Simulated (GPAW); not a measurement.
Crystal: MnRh.

```xyz
2
Lattice="3.0440 0.0000 0.0000 0.0000 3.0440 0.0000 0.0000 0.0000 3.0440" Properties=species:S:1:pos:R:3 pbc="T T T"
Rh    1.5220    1.5220    1.5220
Mn    0.0000    0.0000    0.0000
```

Base run:

```yaml
Program: GPAW 26.7.0
Functional: PBEsol
Potentials_or_basis: PAW data sets generated in the run's folder for this functional
Cutoff: 600 eV
Basis: pw
k_mesh: 9 × 9 × 9
Occupations: fermi-dirac, width 0.05 eV
Spin: collinear spin, ferromagnetic start
Starting_moments: "[0.6, 4.0] μB"
Hubbard_terms: Mn d U = 8 eV
```

Its results: pressure 16.1 GPa; net moment 4.87 μB per cell; site moments Rh +0.17; Mn +4.47 μB.

After a change of settings the same cell gave: pressure 3.3 GPa; net moment 4.30 μB per cell; site moments Rh +0.08; Mn +4.04 μB. Which change was it?
A. hubbard terms from Mn d U = 8 eV to Mn d U = 1 eV
B. spin from collinear spin, ferromagnetic start to collinear spin, ferromagnetic start, spin-orbit coupling; hubbard terms from Mn d U = 8 eV to none
C. hubbard terms from Mn d U = 8 eV to Mn d U = 3 eV
D. hubbard terms from Mn d U = 8 eV to none

C.

Caveats: the U is typed as a test and isn't derived for this compound.

Not every run made on this cell is shown here.

Wall-clock times with 2 atoms in the input: PBEsol+U band structure (6 runs), 73 to 96 s each; PBEsol band structure (2 runs), 92 to 99 s each. They ran on one thread of various Arm Neoverse and Intel Xeon processors. This isn't a like-for-like benchmark. The hosts were shared with other jobs.
